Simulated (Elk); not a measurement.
SnS in Elk: the effect of functional

Crystal: SnS.

```
Sn S
1.0
     0.00000    3.26514    3.26514
     3.26514    0.00000    3.26514
     3.26514    3.26514    0.00000
Sn S
1 1
Direct
  0.00000 0.00000 0.00000
  0.25000 0.25000 0.25000
```

Measurements of this composition are mostly on another form, of space group No. 62.

Alike in all runs:

| Item | Value |
| --- | --- |
| Program | Elk 11.2.3 (patched build) |
| Task | band structure |
| Potentials or basis | APW+lo |
| rgkmax | 8 |
| k mesh | 7 × 7 × 7 |
| Occupations | fermi-dirac, width 0.05 eV |
| Spin | no spin polarisation |

```tsv
functional	gap on the mesh (eV)
LDA	0.29
PBEsol	0.32
TB-mBJ	?
```

**Question.** What does the run with functional TB-mBJ give?

**Answer.** gap on the mesh 0.95 eV.

Caveats: spin-orbit coupling is left out, which moves the levels of the heavy elements; the mesh misses the band edges, which the band path finds closer together; this is a model potential without an energy functional, so only levels have meaning (some runs).

Runs at the PBE level aren't shown here.

Wall-clock times with 2 atoms in the input: LDA band structure, 22 s; PBEsol band structure, 23 s; TB-mBJ band structure, 97 s. They ran on 2 threads of Arm Neoverse V2. Launch command: `OMP_NUM_THREADS=2 elk`. This isn't a like-for-like benchmark. The hosts were shared, so the times are rough.
